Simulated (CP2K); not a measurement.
## TlI: equation of state with LDA

Crystal: TlI.

```xyz
2
Lattice="4.1980 0.0000 0.0000 0.0000 4.1980 0.0000 0.0000 0.0000 4.1980" Properties=species:S:1:pos:R:3 pbc="T T T"
Tl    0.0000    0.0000    0.0000
I     2.0990    2.0990    2.0990
```

```yaml
Program: CP2K 2026.2
Task: equation of state
Functional: LDA
Potentials_or_basis: GTH_POTENTIALS Tl GTH-PADE-q13, I GTH-PADE-q7; DZVP-MOLOPT-PBE-GTH basis
Density_cutoff: 6123 eV
k_mesh: 6 × 6 × 6
Occupations: fermi-dirac, width 0.05 eV
Spin: no spin polarisation
```

The equilibrium volume is 34.06 Å³/atom (rough: see the caveat). The bulk modulus is 28 GPa (rough).

Energy against volume, from the lowest point:
| volume (Å³/atom) | energy (meV/atom) |
| --- | --- |
| 34.772 | 0.00 |
| 35.511 | 3.74 |
| 36.251 | 9.67 |
| 36.991 | 17.51 |
| 37.731 | 27.01 |
| 38.471 | 37.96 |
| 39.211 | 50.19 |

All runs of the series together: 72 s on 2 threads of Intel(R) Xeon(R) 6975P-C (Granite Rapids), with other jobs on the host.

Caveat: the minimum lies near or beyond the end of the volumes run; the basis of atomic orbitals isn't converged, which shifts pressures, moduli and gaps. Spin-orbit coupling is left out, which matters for the levels of I, Tl.
